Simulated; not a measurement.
Input of a run:

The input input.yaml:

```yaml
crystal:
  lattice:
    - [0.0, 3.3420417635, 3.3420417635]
    - [3.3420417635, 0.0, 3.3420417635]
    - [3.3420417635, 3.3420417635, 0.0]
  atoms:
    - { symbol: Tl, position: [0.0, 0.0, 0.0] }
    - { symbol: Br, position: [0.5, 0.5, 0.5] }
kpoints:
  mp_grid: { grid: [7, 7, 7] }
scf:
  occupations: { method: fermi_dirac, width: 0.05 }
hamiltonian:
  xc: lda
  pseudopotentials: { kind: all_electron, lapw: { basis_error: 0.001 } }
output:
  forces: true
  stress: true
relax:
  f_tol: 0.02
  max_steps: 60
  cell: {}
```

Potentials or basis: all-electron LAPW, scalar-relativistic.

Command:

```console
$ dft run input.yaml --threads 1 --pin off --max-ram 3072MiB --backend cpu --events-out ev --progress --plain --runs-dir out
```

Q: What does it give for the relaxed cell?

A: a = 4.542 Å, b = 4.542 Å, c = 4.542 Å, α = 60.00°, β = 60.00°, γ = 60.00°.

Q: What does it give for the space group after relaxing (to 0.05 Å)?

A: Fm-3m (No. 225).

Q: Predict the band gap on the k mesh.

A: 1.87 eV.

Final structure:
```
Tl Br
1.0
     0.00000    3.21181    3.21181
     3.21181    0.00000    3.21181
     3.21181    3.21181    0.00000
Tl Br
1 1
Cartesian
  0.0000 0.0000 0.0000
  3.2118 3.2118 3.2118
```

Caveat: spin-orbit coupling is left out, which as a rule narrows the gap of such compounds by several tenths of an eV; an odd mesh through Γ misses points on the zone boundary, where band edges often lie. Expect the measured gap to be larger: semilocal functionals such as LDA lack the derivative discontinuity.

The LDA cell relaxation behind this (2 atoms in its input) needed 20 s of wall time on one thread of Arm Neoverse V1, with a peak memory of 0.28 GiB. The host was shared with other jobs. The program was a development build.
